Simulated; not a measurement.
# Te2Pd (C2/m): a series of runs

One crystal, Te2Pd, is run at these levels: PBE; tasks: single point.

Everything below comes from runs of the program. Logs are shortened: lines on timing, memory, paths and dates and some standing lists are left out, and cuts for length are marked.

## Step 1: The cell of the first run

Symmetry: C2/m, No. 12, monoclinic system. Conventional cell: a = 6.977 Å, b = 4.109 Å, c = 5.118 Å, α = 90.00°, β = 90.00°, γ = 90.00°. Around Te (site symmetry m) lie 3 Pd at 2.65 to 2.69 Å. Around Pd (site symmetry 2/m) lie 6 Te at 2.65 to 2.69 Å.

## Step 2: Single point, PBE (strained by +2 %)

File input.yaml:

```yaml
crystal:
  lattice:
    - [4.1085599082, 0.0, 0.0]
    - [-2.054279949, 3.48835025, 0.0]
    - [0.0, 0.0, 5.11800006]
  atoms:
    - { symbol: Te, position: [0.3333333333, 0.6666666667, 0.25] }
    - { symbol: Te, position: [0.6666666667, 0.3333333333, 0.75] }
    - { symbol: Pd, position: [0.0, 0.0, 0.0] }
hamiltonian:
  xc: pbe
  pseudopotentials: { kind: paw }
kpoints:
  mp_grid: { grid: [8, 8, 5] }
scf:
  occupations: { method: fermi_dirac, width: 0.05 }
output:
  forces: true
  stress: true
  eigenvalues: true
```

Potentials or basis: built-in PAW.

Run with:

```sh
$ dft run input.yaml --threads 2 --pin off --max-ram 5632MiB --backend cpu --events-out ev --progress --plain --runs-dir out
```

Output:

```text
Warning: RAYON_NUM_THREADS=2 ignored (pool sized by the plan → 2); use --threads N
Engine: dft, x86_64-unknown-linux-gnu
Pseudopotentials: kind: paw
Pseudopotential: Te, paw, valence charge 16, recommended cutoff 420 eV (normal), Te.paw
Pseudopotential: Pd, paw, valence charge 18, recommended cutoff 420 eV (normal), Pd.paw
Functional definition: PBE
  parameter kappa = 0.804
  parameter beta = 0.06672455060314922
  exchange = pbe_x(kappa = kappa, mu = beta*pi^2/3)
  correlation = pbe_c(beta = beta)
Crystal: 3 atoms, lattice volume = 73.352 Å³
Basis set: ecut = 420 eV, 1413 PW (Γ), exchange–correlation on 60×60×72 points (8 copies of the dense FFT grid, shifted against one another)
Bands: 30, of which v1, the nominal top of the filled ones, is band 25 counted from 1 (24 counted from 0)
Symmetry: 4 space group operations
Space group: C2/m (ITA 12), of the structure as read, at distance tolerance 4.2e-5 Å
k-points: 93 of 320
Non-local potential: Te, projectors of the file, l = 0: 2, l = 1: 2, l = 2: 2, l = 3: 2
Non-local potential: Pd, projectors of the file, l = 0: 2, l = 1: 2, l = 2: 2, l = 3: 1
PAW form: soft (Blöchl's): semilocal exchange-correlation on the pseudo side does not see the compensation charge
PAW one-centre angular grid: Te, 590 points (default); XC on 64 Gauss nodes
PAW one-centre angular grid: Pd, 590 points (default); XC on 64 Gauss nodes
Initial density: superposition of atomic densities (neutral atoms: chi_scale 0, normalization atom), corrected by the library's trained network
Initial wavefunctions: pseudopotential atomic-orbital guess
Functional: x = pbe(κ = 0.804, μ = 0.2195149727645171), c = pbe(β = 0.06672455060314922)
SCF iter   1: F=—  HF=-20933.663642 eV  |F-HF|=—  |Δ(HF+E_count)|=         —  Δρ=2.55e-3  dr2=7.03e-3  ethr=1.77e-3  ⟨swp⟩=6.5  Hψ=12251  notcnv=0
preconditioner: auto → LDOS  [metal: Δε(μ)=0.004 eV  Ē_g=8.894 eV  σ=0.050 eV  W_gap=0.02  n_scr=22 (ndim 8)  ℏωp=20.3 eV  f_vac=0.016  D(μ)=1.93/eV (n_scr^D=20)  β→1.0]
SCF iter   2: F=—  HF=-20933.664203 eV  |F-HF|=—  |Δ(HF+E_count)|=   5.61e-4  Δρ=5.88e-4  dr2=1.45e-4  ethr=1.41e-5  ⟨swp⟩=2.0  Hψ=4973  notcnv=0  defer=4
SCF iter   3: F=—  HF=-20933.664301 eV  |F-HF|=—  |Δ(HF+E_count)|=   9.83e-5  Δρ=4.11e-4  dr2=1.10e-4  ethr=2.91e-7  ⟨swp⟩=2.0  Hψ=5114  notcnv=0  defer=4
SCF iter   4: F=—  HF=-20933.664275 eV  |F-HF|=—  |Δ(HF+E_count)|=   2.58e-5  Δρ=4.72e-5  dr2=1.57e-6  ethr=2.20e-7  ⟨swp⟩=2.0  Hψ=4999  notcnv=0  defer=4
SCF iter   5: F=—  HF=-20933.664269 eV  |F-HF|=—  |Δ(HF+E_count)|=   6.51e-6  Δρ=1.84e-5  dr2=2.63e-7  ethr=3.15e-9  ⟨swp⟩=2.0  Hψ=4744  notcnv=0  defer=4
SCF iter   6: F=-20933.664269 eV  HF=-20933.664269 eV  |F-HF|=1.21e-8  |Δ(HF+E_count)|=   2.72e-8  Δρ=5.74e-6  dr2=2.56e-8  ethr=2.00e-10  ⟨swp⟩=6.4  Hψ=11837  notcnv=0
SCF 1 converged in 6 iterations: F = -20933.664269 eV  dr2 = 2.56e-8
SCF converged after 6 iterations
Free energy (F): -20933.664269 eV
Harris-Foulkes:  -20933.664269 eV  (|F-HF|=1.21e-8)
Internal energy: -20933.649438 eV  (E = F + TS)
E sigma→0 (E₀):  -20933.656853 eV
Entropy (-TS):   -0.014831 eV (-4.944 meV/atom)
Fermi energy:    12.898807 eV
--- Per-component energies (eV) ---
  E_band       = -691.113728
  E_kinetic    = 877.328186
  E_local      = -4880.304069  (includes V_loc(G=0)·N_el)
  E_nonlocal   = -404.165381
  E_hartree    = 2613.799423
  E_xc         = -418.854454
  E_vxc        = -422.136678  (∫ρ·V_xc dr)
  E_paw        = -13074.999449  (= ΣΔE_a)
  E_vpaw       = -1089.437990  (= ΣTr[D̂ρ^β])
  E_aug_tail   = -0.000143  (compensation charges beyond the density's cutoff)
  E_ewald      = -5646.453552
  E_smearing   = -0.014831  (= −TS)
  E_closure    = -0.000000  (closes the sum)
  Σ components = -20933.664269   (vs F -20933.664269, Δ=0.00e0)
--- Forces (eV/Å), atoms counted from 1 ---
  atom   1  Te     0.00000000     0.08002033     0.80801187
  atom   2  Te    -0.00000000    -0.08002033    -0.80801187
  atom   3  Pd     0.00000000     0.00000000     0.00000000
  max |Σ_I F_I| component: 1.58e-30 eV/Å
--- Stress (GPa, compression-positive) ---
        4.406285       0.000000       0.000000
        0.000000       6.437592       0.656228
        0.000000       0.656228       4.786610
  P = ⅓ Tr σ = 5.2102 GPa (52.102 kbar)
--- Band table (eV; the first three rows and the last of 93) ---
  k-point 0: bands = ["-72.4520", "-38.2406", "-38.2287", "-38.0979", "-24.5008", "-24.4991", "-24.4971", "-24.4919", "-24.4774", "-24.4743", "-24.4633", "-24.4628", "-24.4607", "-24.4605", "-0.7308", "2.6366", "6.7563", "7.5019", "7.5090", "9.2714", "9.3077", "10.5413", "12.5981", "12.7016", "13.6390", "13.6935", "14.6221", "15.8564", "17.9854", "19.0381"]
  k-point 1: bands = ["-72.4520", "-38.2406", "-38.2287", "-38.0979", "-24.4990", "-24.4975", "-24.4964", "-24.4924", "-24.4806", "-24.4777", "-24.4630", "-24.4629", "-24.4593", "-24.4593", "-0.5456", "2.0792", "7.4390", "7.5328", "7.5384", "9.2593", "9.2973", "10.5989", "12.3174", "12.4128", "13.7798", "14.0233", "14.0857", "16.2037", "18.4830", "18.6793"]
  k-point 2: bands = ["-72.4520", "-38.2406", "-38.2287", "-38.0979", "-24.4954", "-24.4941", "-24.4937", "-24.4918", "-24.4873", "-24.4847", "-24.4628", "-24.4628", "-24.4577", "-24.4577", "-0.0531", "1.1335", "7.5844", "7.5869", "8.5355", "9.2417", "9.2834", "10.8666", "12.0040", "12.0963", "12.3374", "14.5535", "14.6120", "17.1667", "18.1729", "18.4323"]
  k-point 92: bands = ["-72.4519", "-38.2418", "-38.2305", "-38.0977", "-24.4984", "-24.4974", "-24.4933", "-24.4860", "-24.4833", "-24.4831", "-24.4615", "-24.4606", "-24.4602", "-24.4578", "1.1436", "1.4895", "7.0676", "7.1827", "8.3280", "8.7403", "9.1372", "9.5214", "10.0121", "10.4643", "10.7783", "14.1809", "15.1736", "18.9901", "19.2036", "20.1021"]
```

Wall time 12 s (2 threads of AMD EPYC, shared host); peak memory 0.47 GiB.

Results:

| Quantity | Value |
| --- | --- |
| Free energy | -20933.6643 eV |
| Pressure | 5.2 GPa |
| Largest force | 0.812 eV/Å |
| Band gap on the k mesh | none (metal or under the smearing width) |

Forces in eV/Å, atoms in the order of the input:
```
Te   0.000  0.080  0.808
Te   0.000 -0.080 -0.808
Pd   0.000  0.000  0.000
```

Levels at points of the mesh, in eV from the Fermi level:
```
            k point  band 23  band 24  band 25  band 26  band 27  band 28
 (0.00, 0.00, 0.00)    -0.30    -0.20     0.74     0.79     1.72     2.96
(0.00, -0.50, 0.00)    -3.35    -2.88    -2.50     0.14     2.25     3.61
(-0.50, 0.00, 0.00)    -3.21    -2.91    -2.49     0.12     2.35     3.75
```

The run has no spin-orbit coupling, so splittings on Te are missing.

## Step 3: Single point, PBE (strained by +4 %)

Edit input.yaml of step 2 so:

```diff
@@ -2,4 +2,4 @@
   lattice:
-    - [4.1085599082, 0.0, 0.0]
-    - [-2.054279949, 3.48835025, 0.0]
+    - [4.1891199064, 0.0, 0.0]
+    - [-2.094559948, 3.48835025, 0.0]
     - [0.0, 0.0, 5.11800006]
```

Potentials or basis: built-in PAW.

Run with:

```sh
$ dft run input.yaml --threads 2 --pin off --max-ram 5632MiB --backend cpu --events-out ev --progress --plain --runs-dir out
```

It took 11 s on 2 threads of AMD EPYC, shared host; peak memory 0.47 GiB.

It converged, with:

- Free energy: -20933.6890 eV
- Pressure: 3.2 GPa
- Largest force: 0.658 eV/Å
- Band gap on the k mesh: none (metal or under the smearing width)

Forces in eV/Å, atoms in the order of the input:
```
Te   0.000  0.142  0.643
Te   0.000 -0.142 -0.643
Pd   0.000  0.000  0.000
```

Stress tensor (GPa, compression positive):
```
1.18 0.00 0.00
0.00 5.01 1.19
0.00 1.19 3.37
```

Levels at points of the mesh, in eV from the Fermi level:
| k point | band 22 | band 23 | band 24 | band 25 | band 26 | band 27 | band 28 | band 29 |
| --- | --- | --- | --- | --- | --- | --- | --- | --- |
| (0.00, 0.00, 0.00) | -2.26 | -0.36 | -0.17 | 0.67 | 0.76 | 1.69 | 2.96 | 4.92 |
| (0.00, -0.50, 0.00) | -3.26 | -3.22 | -2.74 | -2.44 | 0.15 | 2.15 | 3.52 | 5.62 |
| (-0.50, 0.00, 0.00) | -3.24 | -3.14 | -2.77 | -2.44 | 0.13 | 2.33 | 3.79 | 6.04 |

The run has no spin-orbit coupling, so splittings on Te are missing.
